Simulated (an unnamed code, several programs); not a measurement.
ZnCdS₂ (P-4m2) from a database structure, relaxed with r2SCAN in the unnamed code (plane waves, PAW): the symmetry is P-4m2 (No. 115, tetragonal); conventional cell a = 3.957 Å, c = 5.701 Å, 22.32 Å³ an atom. Zn has 4 S at 2.35 Å; Cd has 4 S at 2.53 Å; S has 2 Zn at 2.35 Å and 2 Cd at 2.53 Å. The cell was then scaled with its shape and fractional coordinates held, which makes it stiffer than a relaxed compression. Calculated for a static, non-magnetic cell.

```csv
V (Å³/atom),E (meV/atom)
20.978,19.26
21.647,4.54
22.317,0.00
23.656,15.59
```

(1) Pass a cubic E = c₀ + c₁u + c₂u² + c₃u³, with u = V − 22.150 Å³, through these points.

(2) Where is the minimum, and what bulk modulus follows?

(3) Predict the energy and the pressure at the withheld volume, 22.986 Å³.

## Answers

(1) c₀ = 0.26, c₁ = -3.210, c₂ = 10.131, c₃ = -0.8228 (meV and Å³).

(2) dE/du = 0 at u = +0.162, so V₀ = 22.31 Å³. B = V₀ d²E/dV² = 22.31 × (2c₂ + 6c₃u) = 22.31 × 19.464 = 434 meV/Å³, and 1 meV/Å³ is 0.16022 GPa: 70 GPa. A third-order Birch-Murnaghan fit to all five points gives 22.32 Å³ and 69 GPa.

(3) With u = +0.836: E ≈ 4.18 meV and P = −dE/dV ≈ -1.92 GPa. The run gives 4.12 meV and, from its stress, -1.91 GPa.

Timing: 5 of the runs behind this (r2SCAN single point; inputs of 4 atoms) took 8.7 to 9 s of wall time each (median 8.8 s), on 2 threads of Arm Neoverse V1. Launch command: `dft run input.yaml --threads 2 --pin off --max-ram 2764MiB --backend cpu --events-out ev --progress --plain --runs-dir out`. The hosts were shared, so the times are rough. The unnamed code was a development build.
